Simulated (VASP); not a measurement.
# Ti2O (P-3m1) in VASP: further runs, part 2 of 2

VASP 6.6.1.

## 3. Single point, PBE (uniaxial strain along c, a, b and atoms relaxed: -1.0 %)

File INCAR:

```
ALGO     = Fast           # electronic algorithm
EDIFF    = 1E-7           # SCF threshold, eV
ENCUT    = 520            # plane-wave cutoff, eV
GGA      = PE             # functional
ISIF     = 2              # what is computed and relaxed
ISMEAR   = 0              # smearing method
LASPH    = T              # aspherical terms in the spheres
LCHARG   = T              # write CHGCAR
LELF     = T              # ELF
LREAL    = F              # projectors in reciprocal space
LVHAR    = T            
LWAVE    = F              # write WAVECAR
NBANDS   = 22             # bands
NELM     = 100            # most SCF steps
PREC     = Accurate       # precision mode
SIGMA    = 0.1            # smearing width, eV
```

File KPOINTS:

```
k-points
0
Gamma
  18 18 10
```

File POSCAR:

```
Ti2O
1.0
    2.9871759867      0.0000000000      0.0000000000
   -1.4935879934      2.5869702901      0.0000000000
    0.0000000000      0.0000000000      4.7569715306
Ti O
2 1
Direct
    0.6666666644      0.3333333356      0.2651526968
    0.3333333356      0.6666666644      0.7348473032
    0.0000000000      0.0000000000      0.0000000000
```

Potentials or basis: VASP PAW PBE potentials, release 64 (Ti_sv, O).

Launch:

```sh
$ cat potpaw_PBE.64/Ti_sv/POTCAR potpaw_PBE.64/O/POTCAR > POTCAR
$ mpirun -np 1 vasp_std > vasp.out
```

OUTCAR:

```text
EDIFF = 1E-7
   ENCUT = 520
   GGA = PE
   ISIF = 2
   ISMEAR = 0
   LASPH = T
   LREAL = F
   NELM = 100
   PREC = Accurate

 ion  position               nearest neighbor table
   1  0.667  0.333  0.265-   3 2.14   3 2.14   3 2.14   2 2.82   2 2.82   2 2.82
   2  0.333  0.667  0.735-   3 2.14   3 2.14   3 2.14   1 2.82   1 2.82   1 2.82
   3  0.000  0.000  0.000-   1 2.14   2 2.14   1 2.14   2 2.14   1 2.14   2 2.14

  LATTYP: Found a hexagonal cell.
 ALAT       =     2.9871759867
 C/A-ratio  =     1.5924644386

  Lattice vectors:

 A1 = (   2.9871759867,   0.0000000000,   0.0000000000)
 A2 = (  -1.4935879934,   2.5869702901,   0.0000000000)
 A3 = (   0.0000000000,   0.0000000000,   4.7569715306)

Analysis of symmetry for initial positions (statically):
=====================================================================
 Subroutine PRICEL returns:
 Original cell was already a primitive cell.

 Routine SETGRP: Setting up the symmetry group for a
 hexagonal supercell.

[... 166 lines left out ...]
  ---------------------------------------------------
  free energy    TOTEN  =       -26.05578428 eV

  energy without entropy =      -26.05036170  energy(sigma->0) =      -26.05307299

 E-fermi :   9.8015     XC(G=0): -12.2325

 val. band max:        9.7934810289   @ k =   0.2778   0.1111   0.3000
 cond. band min:       9.8021229327   @ k =   0.5000   0.0000   0.4000
 fundamental gap:      0.0086419038
 Fermi energy:         9.8015037779

 k-point     1 :       0.0000    0.0000    0.0000
  band No.  band energies     occupation
      1     -47.4595      2.00000
      2     -47.3360      2.00000
      3     -24.0865      2.00000
      4     -23.4822      2.00000
      5     -23.4822      2.00000
      6     -23.3963      2.00000
[... 589 lines left out ...]
     21      12.8791      0.00000
     22      13.0411      0.00000

 [... further k-points ...]

------------------------ aborting loop because EDIFF is reached ----------------------------------------

  FORCE on cell =-STRESS in cart. coord.  units (eV):
  Direction    XX          YY          ZZ          XY          YZ          ZX
  --------------------------------------------------------------------------------------
  -------------------------------------------------------------------------------------
  Total        0.0678998      0.0678998      0.7175901     -0.0000000      0.0000000      0.0000000
  in kB        2.9593488      2.9593488     31.2754959     -0.0000000      0.0000000      0.0000000
  external PRESSURE =      12.3980645 kB  Pullay stress =       0.0000000 kB

 VOLUME and BASIS-vectors are now :
 -----------------------------------------------------------------------------
  energy-cutoff  :      520.00
  volume of cell :       36.76
      direct lattice vectors                 reciprocal lattice vectors
     2.987175987  0.000000000  0.000000000     0.334764341  0.193276282  0.000000000
    -1.493587993  2.586970290  0.000000000     0.000000000  0.386552565  0.000000000
     0.000000000  0.000000000  4.756971531     0.000000000  0.000000000  0.210217781

 POSITION                                       TOTAL-FORCE (eV/Angst)
 -----------------------------------------------------------------------------------
      1.49359      0.86232      1.26132        -0.000000      0.000000      0.042605
      0.00000      1.72465      3.49565         0.000000     -0.000000     -0.042605
      0.00000      0.00000      0.00000        -0.000000      0.000000      0.000000
 -----------------------------------------------------------------------------------
    total drift:                                0.000000      0.000000      0.000000

  FREE ENERGIE OF THE ION-ELECTRON SYSTEM (eV)
  ---------------------------------------------------
  free  energy   TOTEN  =       -26.0557842820 eV

  energy  without entropy=      -26.0503617027  energy(sigma->0) =      -26.05307299
```

OSZICAR:

```text
N       E                     dE             d eps       ncg     rms          rms(c)
DAV:   1     0.346479398192E+03    0.34648E+03   -0.15298E+04 14528   0.171E+03
DAV:   2     0.121594984607E+02   -0.33432E+03   -0.31979E+03 15366   0.481E+02
DAV:   3    -0.272279418664E+02   -0.39387E+02   -0.38488E+02 22622   0.146E+02
[... 41 lines left out ...]
RMM:  45    -0.260557838948E+02   -0.17823E-06   -0.21626E-06 17477   0.587E-03    0.160E-03
RMM:  46    -0.260557840172E+02   -0.12239E-06   -0.15817E-06 17361   0.539E-03    0.164E-03
RMM:  47    -0.260557841275E+02   -0.11032E-06   -0.14629E-06 17275   0.494E-03    0.161E-03
RMM:  48    -0.260557842133E+02   -0.85765E-07   -0.11135E-06 16941   0.457E-03    0.163E-03
RMM:  49    -0.260557842820E+02   -0.68722E-07   -0.99867E-07 16196   0.422E-03
   1 F= -.26055784E+02 E0= -.26053073E+02  d E =-.542258E-02
```

Run time: 5.7 min. Hardware: 1 thread of Intel Xeon 6975P-C (Granite Rapids), shared host; peak memory 0.34 GiB.

What came out:

```yaml
Free_energy: -26.0558 eV
Pressure: 1.2 GPa
Largest_force: 0.043 eV/Å
Band_gap_on_the_k_mesh: none (metal or under the smearing width)
```

Forces in eV/Å, atoms in the order of the input:
```
Ti   0.000  0.000  0.043
Ti   0.000  0.000 -0.043
O    0.000  0.000  0.000
```

Caveat: semilocal functionals often make such compounds metallic where correlation or magnetic order opens a gap, which also shifts bond lengths.

## 4. Single point, PBE (uniaxial strain along c, a, b and atoms relaxed: -1.0 %)

File INCAR:

```
  PREC = Accurate
  ENCUT = 520
  EDIFF = 1E-6
  ISMEAR = 0
  SIGMA = 0.1
  LREAL = False
  LASPH = True
  NELM = 100
  ALGO = Fast
  ISIF = 2
  LWAVE = False
  LCHARG = False
  GGA = PE
  NBANDS = 22
```

File KPOINTS:

```
regular mesh
0
Gamma
  18 18 10
```

File POSCAR:

```
Ti2O
1.0
    2.9864488152      0.0000000000      0.0000000000
   -1.4932244076      2.5863405411      0.0000000000
    0.0000000000      0.0000000000      4.7569715306
Ti O
2 1
Direct
    0.6666666667      0.3333333333      0.2661597173
    0.3333333333      0.6666666667      0.7338402827
    0.0000000000      0.0000000000      0.0000000000
```

Potentials or basis: VASP PAW PBE potentials, release 64 (Ti_sv, O).

Launch:

```sh
$ cat potpaw_PBE.64/Ti_sv/POTCAR potpaw_PBE.64/O/POTCAR > POTCAR
$ mpirun -np 1 vasp_std > vasp.out
```

OUTCAR:

```text
PREC = Accurate
   ENCUT = 520
   EDIFF = 1E-6
   ISMEAR = 0
   LREAL = False
   LASPH = True
   NELM = 100
   ISIF = 2
   GGA = PE

 ion  position               nearest neighbor table
   1  0.667  0.333  0.266-   3 2.14   3 2.14   3 2.14   2 2.81   2 2.81   2 2.81
   2  0.333  0.667  0.734-   3 2.14   3 2.14   3 2.14   1 2.81   1 2.81   1 2.81
   3  0.000  0.000  0.000-   1 2.14   2 2.14   1 2.14   2 2.14   1 2.14   2 2.14

  LATTYP: Found a hexagonal cell.
 ALAT       =     2.9864488152
 C/A-ratio  =     1.5928521883

  Lattice vectors:

 A1 = (   2.9864488152,   0.0000000000,   0.0000000000)
 A2 = (  -1.4932244076,   2.5863405411,   0.0000000000)
 A3 = (   0.0000000000,   0.0000000000,   4.7569715306)

Analysis of symmetry for initial positions (statically):
=====================================================================
 Subroutine PRICEL returns:
 Original cell was already a primitive cell.

 Routine SETGRP: Setting up the symmetry group for a
 hexagonal supercell.

 Subroutine GETGRP returns: Found 12 space group operations
 (whereof 12 operations were pure point group operations)
 out of a pool of 24 trial point group operations.

The static configuration has the point symmetry D_3d.

Analysis of symmetry for dynamics (positions and initial velocities):
=====================================================================
 Subroutine PRICEL returns:
 Original cell was already a primitive cell.

 Routine SETGRP: Setting up the symmetry group for a
 hexagonal supercell.

 Subroutine GETGRP returns: Found 12 space group operations
 (whereof 12 operations were pure point group operations)
 out of a pool of 24 trial point group operations.

The dynamic configuration has the point symmetry D_3d.

 Subroutine INISYM returns: Found 12 space group operations
 (whereof 12 operations are pure point group operations),
 and found     1 'primitive' translations

----------------------------------------------------------------------------------------

                                     Primitive cell

  volume of cell :      36.7427

  direct lattice vectors                    reciprocal lattice vectors
     2.986448815  0.000000000  0.000000000     0.334845853  0.193323343  0.000000000
    -1.493224408  2.586340541  0.000000000     0.000000000  0.386646686  0.000000000
     0.000000000  0.000000000  4.756971531     0.000000000  0.000000000  0.210217781

  length of vectors
     2.986448815  2.986448815  4.756971531     0.386646686  0.386646686  0.210217781

  position of ions in fractional coordinates (direct lattice)
     0.666666667  0.333333333  0.266159717
     0.333333333  0.666666667  0.733840283
     0.000000000  0.000000000  0.000000000

  ion indices of the primitive-cell ions
   primitive index   ion index
                 1           1
                 2           2
                 3           3

----------------------------------------------------------------------------------------

 KPOINTS: regular mesh

Automatic generation of k-mesh.
 Grid dimensions read from file:
 generate k-points for:   18   18   10

 Generating k-lattice:

  Cartesian coordinates                     Fractional coordinates (reciprocal lattice)
     0.018602547  0.010740186  0.000000000     0.055555556  0.000000000  0.000000000
     0.000000000  0.021480371  0.000000000     0.000000000  0.055555556  0.000000000
     0.000000000  0.000000000  0.021021778     0.000000000  0.000000000  0.100000000

  Length of vectors
     0.021480371  0.021480371  0.021021778

  Shift w.r.t. Gamma in fractional coordinates (k-lattice)
     0.000000000  0.000000000  0.000000000

 Subroutine IBZKPT returns following result:
 ===========================================

 Found    330 irreducible k-points:

 Following reciprocal coordinates:
            Coordinates               Weight
  0.000000  0.000000  0.000000      1.000000
  0.055556 -0.000000  0.000000      6.000000
  0.111111 -0.000000  0.000000      6.000000
  0.166667  0.000000  0.000000      6.000000
  0.222222 -0.000000  0.000000      6.000000
  0.277778 -0.000000  0.000000      6.000000
[... 16 lines left out ...]
  0.333333  0.111111  0.000000     12.000000
  0.388889  0.111111  0.000000     12.000000
 [... further k-points ...]
   k-points           NKPTS =    330   k-points in BZ     NKDIM =    330   number of bands    NBANDS=     22
   number of dos      NEDOS =    301   number of ions     NIONS =      3
   total plane-waves  NPLWV =  20736
   dimension x,y,z NGX =    24 NGY =   24 NGZ =   36
   dimension x,y,z NGXF=    48 NGYF=   48 NGZF=   72
   ions per type =               2   1
   NGX,Y,Z   is equivalent  to a cutoff of  13.36, 13.36, 12.58 a.u.
   NGXF,Y,Z  is equivalent  to a cutoff of  26.72, 26.72, 25.16 a.u.
 SYSTEM =  unknown system
   PREC   = accura    normal or accurate (medium, high low for compatibility)
   ISTART =      0    job   : 0-new  1-cont  2-samecut
   ICHARG =      2    charge: 1-file 2-atom 10-const
   ISPIN  =      1    spin polarized calculation?
   LNONCOLLINEAR =      F non collinear calculations
   LSORBIT =      F    spin-orbit coupling
   LASPH  =      T    aspherical Exc in radial PAW
   ENCUT  =  520.0 eV  38.22 Ry    6.18 a.u.   5.55  5.55  8.84*2*pi/ulx,y,z
   NELM   =    100;   NELMIN=  2; NELMDL= -5     # of ELM steps
   EDIFF  = 0.1E-05   stopping-criterion for ELM
   LREAL  =      F    real-space projection
   EDIFFG = 0.1E-04   stopping-criterion for IOM
   NSW    =      0    number of steps for IOM
   IBRION =     -1    ionic relax: 0-MD 1-quasi-New 2-CG
   NFREE  =      0    steps in history (QN), initial steepest desc. (CG)
   ISIF   =      2    stress and relaxation
   ISYM   =      2    0-nonsym 1-usesym 2-fastsym
   POTIM  = 0.5000    time-step for ionic-motion
   TEBEG  =    0.0;   TEEND  =   0.0 temperature during run
   PSTRESS=    0.0 pullay stress
   NELECT =      30.0000    total number of electrons
   NUPDOWN=      -1.0000    fix difference up-down
   EMIN   =  10.00;   EMAX   =-10.00  energy-range for DOS
   EFERMI =   0.00;   METHOD = LEGACY
   ISMEAR =     0;   SIGMA  =   0.10  broadening in eV -4-tet -1-fermi 0-gaus
   EFERMI_NEDOS =   21; number of points for ismear=-14 and -15
   IALGO  =     68    algorithm
   IMIX   =      4    mixing-type and parameters
     AMIX     =   0.40;   BMIX     =  1.00
     AMIX_MAG =   1.60;   BMIX_MAG =  1.00
  volume/ion in A,a.u.               =      12.25        82.65
  Fermi-wavevector in a.u.,A,eV,Ry     =   1.530118  2.891503 31.854773  2.341260
  Thomas-Fermi vector in A             =   2.637645
   LORBIT       =      0    0 simple, 1 ext, 2 COOP (PROOUT), +10 PAW based schemes
   GGA     = PE    functional components
   LHFCALC =     F    Hartree Fock is set to
   AEXX    =    0.0000 exact exchange contribution
   IVDW    =     0    specifies the selected vdW correction
   LEPSILON=     F    determine dielectric tensor
   LRPA    =     F    only Hartree local field effects (RPA)
 non-spin polarized calculation
 RMM-DIIS sequential band-by-band and
 Gauss-broadening in eV      SIGMA  =   0.10
  energy-cutoff  :      520.00
  volume of cell :       36.74
 maximum number of plane-waves:      1014
 NGX is ok and might be reduce to    24
   NGX = 11   NGY = 11   NGZ = 17

 number of electron      30.0000005 magnetization

 Free energy of the ion-electron system (eV)
  ---------------------------------------------------
  ext. energy  EPLUGINS =         0.00000000
  ---------------------------------------------------
  free energy    TOTEN  =       -26.05581127 eV

  energy without entropy =      -26.05039701  energy(sigma->0) =      -26.05310414

 E-fermi :   9.8050     XC(G=0): -12.2351

 val. band max:        9.8031050985   @ k =   0.2778   0.1111   0.3000
 cond. band min:       9.8101501628   @ k =   0.2222   0.0556   0.3000
 fundamental gap:      0.0070450643
 Fermi energy:         9.8050126342

 k-point     1 :       0.0000    0.0000    0.0000
  band No.  band energies     occupation
      1     -47.4562      2.00000
      2     -47.3313      2.00000
      3     -24.0842      2.00000
      4     -23.4771      2.00000
      5     -23.4771      2.00000
      6     -23.3898      2.00000
[... 574 lines left out ...]
      6     -23.6401      2.00000
[... 14 lines left out ...]
     21      12.8856      0.00000
     22      13.0530      0.00000

 [... further k-points ...]

------------------------ aborting loop because EDIFF is reached ----------------------------------------

  FORCE on cell =-STRESS in cart. coord.  units (eV):
  Direction    XX          YY          ZZ          XY          YZ          ZX
  --------------------------------------------------------------------------------------
  -------------------------------------------------------------------------------------
  Total        0.0936649      0.0936649      0.8292404      0.0000000      0.0000000     -0.0000000
  in kB        4.0842845      4.0842845     36.1592717      0.0000000      0.0000000     -0.0000000
  external PRESSURE =      14.7759469 kB  Pullay stress =       0.0000000 kB

 VOLUME and BASIS-vectors are now :
 -----------------------------------------------------------------------------
  energy-cutoff  :      520.00
  volume of cell :       36.74
      direct lattice vectors                 reciprocal lattice vectors
     2.986448815  0.000000000  0.000000000     0.334845853  0.193323343  0.000000000
    -1.493224408  2.586340541  0.000000000     0.000000000  0.386646686  0.000000000
     0.000000000  0.000000000  4.756971531     0.000000000  0.000000000  0.210217781

 POSITION                                       TOTAL-FORCE (eV/Angst)
 -----------------------------------------------------------------------------------
      1.49322      0.86211      1.26611         0.000000     -0.000000     -0.027700
     -0.00000      1.72423      3.49086        -0.000000      0.000000      0.027700
      0.00000      0.00000      0.00000        -0.000000      0.000000      0.000000
 -----------------------------------------------------------------------------------
    total drift:                                0.000000     -0.000000     -0.000000

  FREE ENERGIE OF THE ION-ELECTRON SYSTEM (eV)
  ---------------------------------------------------
  free  energy   TOTEN  =       -26.0558112695 eV

  energy  without entropy=      -26.0503970117  energy(sigma->0) =      -26.05310414
```

Wall time 4.4 min (1 thread of Intel Xeon 6975P-C (Granite Rapids), shared host); peak memory 0.34 GiB.

What came out:

```
Free energy            : -26.0558 eV
Pressure               : 1.5 GPa
Largest force          : 0.028 eV/Å
Band gap on the k mesh : none (metal or under the smearing width)
```

Forces in eV/Å, atoms in the order of the input:
```
Ti   0.000  0.000 -0.028
Ti   0.000  0.000  0.028
O    0.000  0.000  0.000
```

Stress tensor (GPa, compression positive):
```
0.41 0.00 0.00
0.00 0.41 0.00
0.00 0.00 3.62
```

Levels at points of the mesh, in eV from the Fermi level:
```tsv
k point	band 11	band 12	band 13	band 14	band 15	band 16	band 17	band 18	band 19	band 20
(0.00, 0.00, 0.00)	-6.08	-6.08	-3.70	-0.11	0.24	0.52	0.52	1.05	1.05	1.08
(0.50, 0.00, 0.00)	-6.87	-6.49	-2.57	-1.32	-0.56	1.26	1.64	2.74	2.80	2.84
(0.00, 0.00, 0.50)	-6.15	-6.15	-1.76	-1.59	0.08	0.08	1.25	1.93	1.93	2.08
(0.50, 0.00, 0.50)	-6.91	-6.41	-1.59	-1.26	-0.58	-0.26	0.97	2.56	2.78	2.79
```

Caveat: semilocal functionals often make such compounds metallic where correlation or magnetic order opens a gap, which also shifts bond lengths.
